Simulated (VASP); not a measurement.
# Bi2Te3 (Tellurobismuthite) (R-3m) in VASP: settings compared, part 3 of 3

VASP 6.6.1. Earlier steps stand in the parts before.

### Step 4. Band structure, LDA

File INCAR:

```
ALGO = Fast
EDIFF = 1E-6
ENCUT = 520
ISIF = 2
ISMEAR = 0
KPAR = 2
LASPH = T
LCHARG = F
LREAL = F
LWAVE = F
NELM = 80
PREC = Accurate
SIGMA = 0.03
```

File KPOINTS:

```
k-points
0
Gamma
  7 7 7
```

File POSCAR:

```
Bi2Te3                                  
1.0
    2.1913939420      1.2652018823     10.0838518317
   -2.1913939420      1.2652018823     10.0838518317
    0.0000000000     -2.5304037647     10.0838518317
  Bi              Te            
     2     3
Direct
     0.3999745827345507    0.3999745827345507    0.3999745827345507
     0.6000254172654493    0.6000254172654493    0.6000254172654493
     0.0000000000000000    0.0000000000000000    0.0000000000000000
     0.2096369416903485    0.2096369416903485    0.2096369416903485
     0.7903630583096515    0.7903630583096515    0.7903630583096515
```

KPOINTS_OPT is that of step 3.

Potentials or basis: VASP PAW LDA potentials, release 64 (Bi_d, Te).

Launch:

```bash
cat potpaw_LDA.64/Bi_d/POTCAR potpaw_LDA.64/Te/POTCAR > POTCAR
mpirun -np 2 vasp_std > vasp.out
```

OUTCAR:

```text
EDIFF = 1E-6
   ENCUT = 520
   ISIF = 2
   ISMEAR = 0
   LASPH = T
   LREAL = F
   NELM = 80
   PREC = Accurate

 ion  position               nearest neighbor table
   1  0.400  0.400  0.400-   5 3.06   5 3.06   5 3.06   3 3.24   3 3.24   3 3.24
   2  0.600  0.600  0.600-   4 3.06   4 3.06   4 3.06   3 3.24   3 3.24   3 3.24
   3  0.000  0.000  0.000-   2 3.24   2 3.24   1 3.24   1 3.24   2 3.24   1 3.24
   4  0.210  0.210  0.210-   2 3.06   2 3.06   2 3.06   5 3.63   5 3.63   5 3.63
   5  0.790  0.790  0.790-   1 3.06   1 3.06   1 3.06   4 3.63   4 3.63   4 3.63

  LATTYP: Found a trigonal (rhomboedric) cell.
 ALAT       =    10.3964903201
 COS(alpha) =     0.9111418224

  Lattice vectors:

 A1 = (   2.1913939420,   1.2652018823,  10.0838518317)
 A2 = (  -2.1913939420,   1.2652018823,  10.0838518317)
 A3 = (   0.0000000000,  -2.5304037647,  10.0838518317)

Analysis of symmetry for initial positions (statically):
=====================================================================
 Subroutine PRICEL returns:
 Original cell was already a primitive cell.

 Routine SETGRP: Setting up the symmetry group for a
 trigonal (rhombohedral) supercell.

 Subroutine GETGRP returns: Found 12 space group operations
 (whereof 12 operations were pure point group operations)
 out of a pool of 12 trial point group operations.

The static configuration has the point symmetry D_3d.

Analysis of symmetry for dynamics (positions and initial velocities):
=====================================================================
 Subroutine PRICEL returns:
 Original cell was already a primitive cell.

 Routine SETGRP: Setting up the symmetry group for a
 trigonal (rhombohedral) supercell.

 Subroutine GETGRP returns: Found 12 space group operations
 (whereof 12 operations were pure point group operations)
 out of a pool of 12 trial point group operations.

The dynamic configuration has the point symmetry D_3d.

 Subroutine INISYM returns: Found 12 space group operations
 (whereof 12 operations are pure point group operations),
 and found     1 'primitive' translations
[... 119 lines left out ...]
   IMIX   =      4    mixing-type and parameters
     AMIX     =   0.40;   BMIX     =  1.00
     AMIX_MAG =   1.60;   BMIX_MAG =  1.00
  volume/ion in A,a.u.               =      33.55       226.40
  Fermi-wavevector in a.u.,A,eV,Ry     =   1.078788  2.038613 15.834222  1.163783
  Thomas-Fermi vector in A             =   2.214735
   LORBIT       =      0    0 simple, 1 ext, 2 COOP (PROOUT), +10 PAW based schemes
   GGA     = CA    functional components
   LHFCALC =     F    Hartree Fock is set to
   AEXX    =    0.0000 exact exchange contribution
   IVDW    =     0    specifies the selected vdW correction
   LEPSILON=     F    determine dielectric tensor
   LRPA    =     F    only Hartree local field effects (RPA)
 non-spin polarized calculation
 RMM-DIIS sequential band-by-band and
 Gauss-broadening in eV      SIGMA  =   0.03
  energy-cutoff  :      520.00
  volume of cell :      167.75
 maximum number of plane-waves:      4531
 NGX is ok and might be reduce to    80
   NGX = 39   NGY = 39   NGZ = 39

 number of electron      48.0000007 magnetization

 Free energy of the ion-electron system (eV)
  ---------------------------------------------------
  ext. energy  EPLUGINS =         0.00000000
  ---------------------------------------------------
  free energy    TOTEN  =       -21.59329916 eV

  energy without entropy =      -21.59329912  energy(sigma->0) =      -21.59329914

 E-fermi :   6.2263     XC(G=0):  -9.6208

 val. band max:        6.1420095350   @ k =   0.0000   0.0000   0.0000
 cond. band min:       6.3105887709   @ k =   0.0000   0.0000   0.0000
 fundamental gap:      0.1685792359
 Fermi energy:         6.2262987792

 k-point     1 :       0.0000    0.0000    0.0000
  band No.  band energies     occupation
      1     -16.9972      2.00000
      2     -16.9972      2.00000
      3     -16.9956      2.00000
      4     -16.9956      2.00000
      5     -16.9841      2.00000
      6     -16.9827      2.00000
[... 733 lines left out ...]
     27       7.9493      0.00000
     28       8.4270      0.00000

 [... further k-points ...]
[... 5 lines left out ...]
  --------------------------------------------------------------------------------------
  -------------------------------------------------------------------------------------
  Total       -1.1167765     -1.1167765     -1.2711090      0.0000000      0.0000000      0.0000000
  in kB      -10.6664247    -10.6664247    -12.1404671      0.0000000      0.0000000      0.0000000
  external PRESSURE =     -11.1577722 kB  Pullay stress =       0.0000000 kB

 VOLUME and BASIS-vectors are now :
 -----------------------------------------------------------------------------
  energy-cutoff  :      520.00
  volume of cell :      167.75
      direct lattice vectors                 reciprocal lattice vectors
     2.191393942  1.265201882 10.083851832     0.228165274  0.131731283  0.033056151
    -2.191393942  1.265201882 10.083851832    -0.228165274  0.131731283  0.033056151
     0.000000000 -2.530403765 10.083851832     0.000000000 -0.263462565  0.033056151

 POSITION                                       TOTAL-FORCE (eV/Angst)
 -----------------------------------------------------------------------------------
      0.00000     -0.00000     12.09985         0.000000     -0.000000      0.022437
      0.00000     -0.00000     18.15170         0.000000      0.000000     -0.022437
      0.00000      0.00000      0.00000         0.000000      0.000000     -0.000000
      0.00000     -0.00000      6.34184         0.000000     -0.000000      0.060016
      0.00000     -0.00000     23.90971         0.000000      0.000000     -0.060016
 -----------------------------------------------------------------------------------
    total drift:                                0.000000      0.000000      0.000000

  FREE ENERGIE OF THE ION-ELECTRON SYSTEM (eV)
  ---------------------------------------------------
  free  energy   TOTEN  =       -21.5932991552 eV

  energy  without entropy=      -21.5932991184  energy(sigma->0) =      -21.59329914
```

Run time: 25 min. Hardware: 2 MPI ranks of Intel Xeon 6975P-C (Granite Rapids), shared host; peak memory 0.79 GiB.

What came out:

| Item | Value |
| --- | --- |
| Free energy | -21.5933 eV |
| Pressure | -1.1 GPa |
| Largest force | 0.060 eV/Å |
| Band gap on the k mesh | 0.17 eV, direct |
| Band gap along the path | 0.17 eV, direct |

Forces in eV/Å, atoms in the order of the input:
```
Bi   0.000  0.000  0.022
Bi   0.000  0.000 -0.022
Te   0.000  0.000  0.000
Te   0.000  0.000  0.060
Te   0.000  0.000 -0.060
```

Levels at the corners of the path, in eV from the valence-band top:
| point | band 21 | band 22 | band 23 | band 24 | band 25 | band 26 | band 27 | band 28 |
| --- | --- | --- | --- | --- | --- | --- | --- | --- |
| Γ | -1.75 | -0.89 | -0.89 | 0.00 | 0.17 | 0.59 | 0.59 | 1.89 |
| L | -2.97 | -2.42 | -0.92 | -0.50 | 0.50 | 1.03 | 2.72 | 2.79 |
| L | -2.97 | -2.42 | -0.92 | -0.50 | 0.50 | 1.03 | 2.72 | 2.79 |
| B1 | -2.59 | -1.96 | -0.96 | -0.76 | 1.20 | 1.44 | 2.53 | 3.24 |
| B | -2.59 | -1.96 | -0.96 | -0.76 | 1.20 | 1.44 | 2.53 | 3.24 |
| Z | -1.46 | -1.19 | -1.19 | -0.46 | 0.76 | 1.09 | 1.09 | 1.61 |
| Z | -1.46 | -1.19 | -1.19 | -0.46 | 0.76 | 1.09 | 1.09 | 1.60 |
| Γ | -1.75 | -0.89 | -0.89 | 0.00 | 0.17 | 0.59 | 0.59 | 1.89 |
| Γ | -1.75 | -0.89 | -0.89 | 0.00 | 0.17 | 0.59 | 0.59 | 1.89 |
| X | -3.01 | -1.62 | -1.38 | -0.62 | 1.07 | 2.00 | 2.06 | 3.65 |
| Q | -3.01 | -1.62 | -1.38 | -0.62 | 1.07 | 2.00 | 2.06 | 3.64 |
| F | -2.03 | -1.84 | -1.57 | -0.92 | 0.85 | 1.47 | 2.05 | 2.63 |
| F | -2.03 | -1.84 | -1.57 | -0.92 | 0.85 | 1.47 | 2.05 | 2.63 |
| P1 | -2.49 | -1.38 | -1.34 | -1.21 | 1.18 | 1.26 | 1.68 | 2.55 |
| P1 | -2.49 | -1.38 | -1.34 | -1.21 | 1.18 | 1.26 | 1.68 | 2.55 |
| Z | -1.46 | -1.19 | -1.19 | -0.46 | 0.76 | 1.09 | 1.09 | 1.60 |
| L | -2.97 | -2.42 | -0.92 | -0.50 | 0.50 | 1.03 | 2.72 | 2.79 |
| P | -2.49 | -1.38 | -1.34 | -1.21 | 1.18 | 1.26 | 1.68 | 2.55 |

Caveat: spin-orbit coupling is left out, which as a rule narrows the gap of such compounds by several tenths of an eV.

### Step 5. Band structure, TB-mBJ

POSCAR is that of step 4.

File INCAR.step1:

```
ALGO = Normal
EDIFF = 1E-5
ENCUT = 520
GGA = PE
ISIF = 2
ISMEAR = 0
KPAR = 2
LASPH = T
LCHARG = F
LREAL = F
LWAVE = T
NELM = 80
PREC = Accurate
SIGMA = 0.03
```

File INCAR.step2:

```
ALGO = Normal
EDIFF = 1E-6
ENCUT = 520
ISIF = 2
ISMEAR = 0
ISTART = 1
KPAR = 2
LASPH = T
LCHARG = F
LREAL = F
LWAVE = F
METAGGA = MBJ
NELM = 80
PREC = Accurate
SIGMA = 0.03
```

KPOINTS is that of step 4.

KPOINTS_OPT is that of step 4.

Potentials or basis: VASP PAW PBE potentials, release 64 (Bi_d, Te).

Launch:

```bash
cat potpaw_PBE.64/Bi_d/POTCAR potpaw_PBE.64/Te/POTCAR > POTCAR
cp INCAR.step1 INCAR
mpirun -np 2 vasp_std > vasp.out
cp INCAR.step2 INCAR
mpirun -np 2 vasp_std > vasp.out
```

It took 44 min on 2 MPI ranks of Intel Xeon 6975P-C (Granite Rapids), shared host; peak memory 1.1 GiB.

The run converged. Its results:

| Quantity | Value |
| --- | --- |
| Band gap on the k mesh | 0.62 eV, direct |
| Band gap along the path | 0.62 eV, direct |

Levels at the corners of the path, in eV from the valence-band top:
```
point  band 22  band 23  band 24  band 25  band 26  band 27
    Γ    -1.05    -1.05     0.00     0.62     0.68     0.68
    L    -2.39    -1.08    -0.53     0.81     1.13     2.90
    L    -2.39    -1.08    -0.53     0.81     1.13     2.90
   B1    -1.97    -1.05    -0.81     1.40     1.57     2.62
    B    -1.97    -1.05    -0.81     1.40     1.57     2.62
    Z    -1.33    -1.33    -0.34     1.02     1.16     1.16
    Z    -1.33    -1.33    -0.34     1.02     1.16     1.16
    Γ    -1.05    -1.05     0.00     0.62     0.68     0.68
    Γ    -1.05    -1.05     0.00     0.62     0.68     0.68
    X    -1.66    -1.40    -0.72     1.27     2.12     2.17
    Q    -1.66    -1.40    -0.72     1.27     2.12     2.17
    F    -1.76    -1.68    -0.98     1.07     1.68     2.10
    F    -1.76    -1.68    -0.98     1.07     1.68     2.10
   P1    -1.49    -1.34    -1.18     1.36     1.47     1.73
   P1    -1.49    -1.34    -1.18     1.36     1.47     1.73
    Z    -1.33    -1.33    -0.34     1.02     1.16     1.16
    L    -2.39    -1.08    -0.53     0.81     1.13     2.90
    P    -1.49    -1.34    -1.18     1.36     1.47     1.73
```

Caveat: the PAW data sets were made with another functional, which shifts forces and pressure a little; spin-orbit coupling is left out, which as a rule narrows the gap of such compounds by several tenths of an eV.

### Step 6. The runs side by side

| level | potentials or basis | k mesh | grid for exact exchange (PRECFOCK) | further INCAR settings | gap on the mesh (eV) | pressure (GPa) | largest force (eV/Å) |
| --- | --- | --- | --- | --- | --- | --- | --- |
| PBE | VASP PAW PBE potentials, release 64 (Bi_d, Te) | 4 × 4 × 4 | Fast | ALGO = Normal; EDIFF = 1e-06 | 0.26 | 2.4 | 0.05 |
| PBE | VASP PAW PBE potentials, release 64 (Bi_d, Te) | 7 × 7 × 7 | - | ALGO = Fast; EDIFF = 1e-06 | 0.25 | 2.5 | 0.07 |
| LDA | VASP PAW LDA potentials, release 64 (Bi_d, Te) | 7 × 7 × 7 | - | ALGO = Fast; EDIFF = 1e-06 | 0.17 | -1.1 | 0.06 |
| TB-mBJ | VASP PAW PBE potentials, release 64 (Bi_d, Te) | 7 × 7 × 7 | - | ALGO = Normal; EDIFF = 1e-06 | 0.62 | - | - |

Alike in all rows: task band structure; no spin polarisation; cell as given; cutoff (eV) 520; smearing gaussian 0.03 eV.

Caveats: spin-orbit coupling is left out, which as a rule narrows the gap of such compounds by several tenths of an eV; the PAW data sets were made with another functional, which shifts forces and pressure a little (some runs).

Absolute energies hang on the potentials; compare differences alone.

### Step 7. How close it comes

Step 2. Against the measured gap of Bi2Te3, 0.17 eV (quoted in “Vacancy and Antisite-Induced Ferromagnetism in Liquid-Phase Exfoliated Bi2Te3”, 2024, arxiv:2412.10539), the calculated 0.26 eV is off by +0.09 eV. Spin-orbit coupling on Bi, Te is left out. The value is that of PBE, without temperature or zero-point motion.

Step 3. Against the measured gap of Bi2Te3, 0.17 eV (quoted in “Vacancy and Antisite-Induced Ferromagnetism in Liquid-Phase Exfoliated Bi2Te3”, 2024, arxiv:2412.10539), the calculated 0.25 eV is off by +0.08 eV. Spin-orbit coupling on Bi, Te is left out. The value is that of PBE, without temperature or zero-point motion.

Step 4. Measured gap of Bi2Te3: 0.17 eV (quoted in “Vacancy and Antisite-Induced Ferromagnetism in Liquid-Phase Exfoliated Bi2Te3”, 2024, arxiv:2412.10539). This calculation gives 0.17 eV (0.00 eV). Spin-orbit coupling on Bi, Te is left out. The value is that of LDA, without temperature or zero-point motion. Semilocal functionals fall short of measured gaps as a rule.

Step 5. A measured gap of Bi2Te3 is 0.17 eV (quoted in “Vacancy and Antisite-Induced Ferromagnetism in Liquid-Phase Exfoliated Bi2Te3”, 2024, arxiv:2412.10539); the calculated 0.62 eV misses it by +0.45 eV. Spin-orbit coupling on Bi, Te is left out. The value is that of TB-mBJ, without temperature or zero-point motion.
